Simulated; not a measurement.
# Size and volume across substitutions in NaCl

All numbers below come from DFT PBE, scalar-relativistic, plane waves, PAW. Settings: 420 eV cutoff, 8×8×8 k-mesh, Gaussian smearing of 0.02 eV, no spin polarisation.

Starting point, cell and atoms relaxed:

```
Na Cl
1.0
     0.00000    2.84620    2.84620
     2.84620    0.00000    2.84620
     2.84620    2.84620    0.00000
Na Cl
1 1
Cartesian
  0.0000 0.0000 0.0000
  2.8462 2.8462 2.8462
```

The Na site (1 of 2 atoms in the primitive cell) was filled with other elements, and cell and atoms were relaxed; all kept the space group, which the relaxation cannot lower (axis ratios that it leaves free still change). L is the cube root of the primitive cell's volume, r the tabulated covalent radius (Cordero; sp³ for C, low spin for Mn, Fe and Co). The settings named are the parent's; mesh and smearing follow each cell.

Spin-orbit coupling is left out, which matters for the bands and energies of heavy elements.

```json
{"element": "Li", "r (Å)": "1.28", "V (Å³/atom)": "17.05", "L (Å)": "3.243", "gap (eV)": "6.27", "ΔH_f (eV/atom)": "-1.852"}
{"element": "Cu", "r (Å)": "1.32", "V (Å³/atom)": "16.94", "L (Å)": "3.236", "gap (eV)": "0.27", "ΔH_f (eV/atom)": "-0.227"}
{"element": "Na", "r (Å)": "1.66", "V (Å³/atom)": "23.06", "L (Å)": "3.586", "gap (eV)": "5.00", "ΔH_f (eV/atom)": "-1.848"}
{"element": "Cs", "r (Å)": "2.44", "V (Å³/atom)": "44.22", "L (Å)": "4.455", "gap (eV)": "4.85", "ΔH_f (eV/atom)": "-2.011"}
```

Energies of formation count from the elements' standard states in the same functional (gases as molecules, bromine and mercury as crystals, carbon as graphite, phosphorus as black phosphorus), at zero temperature and without zero-point motion.

Gaps are Kohn–Sham gaps over the whole zone.

Question: Estimate the volume per atom with Ag (r = 1.45 Å) from a straight line of L against r. How good is the estimate?

Answer: Least squares gives L = 1.844 + 1.066 r (Å), with an rms miss of 0.024 Å, so L = 3.390 Å and V = L³/2 = 19.48 Å³/atom. The calculation gives 22.06 Å³/atom: the estimate is off by -11.7 % (0.143 Å in L), more than the line's rms miss. One radius scale is a crude guide here: covalent radii are averages over molecular and coordination compounds and ignore charge transfer, moments and the kind of bonding, which can differ among these elements. Ag shares its group with Cu, so it has as many valence electrons, though the shells beneath differ.

Question: And its gap and formation energy?

Answer: AgCl is gapped by 0.92 eV, with ΔH_f = -0.452 eV/atom, within the range of this series. A negative value alone doesn't make it stable against other structures or compounds.

Time and hardware: 23 of the runs behind this needed 2.2 to 18 s of wall time each (median 4.6 s), on 1 to 4 threads of Intel Xeon Platinum 8259CL (Skylake/Cascade Lake), where recorded. Some hosts were shared, so the times are rough. The program was a development build.
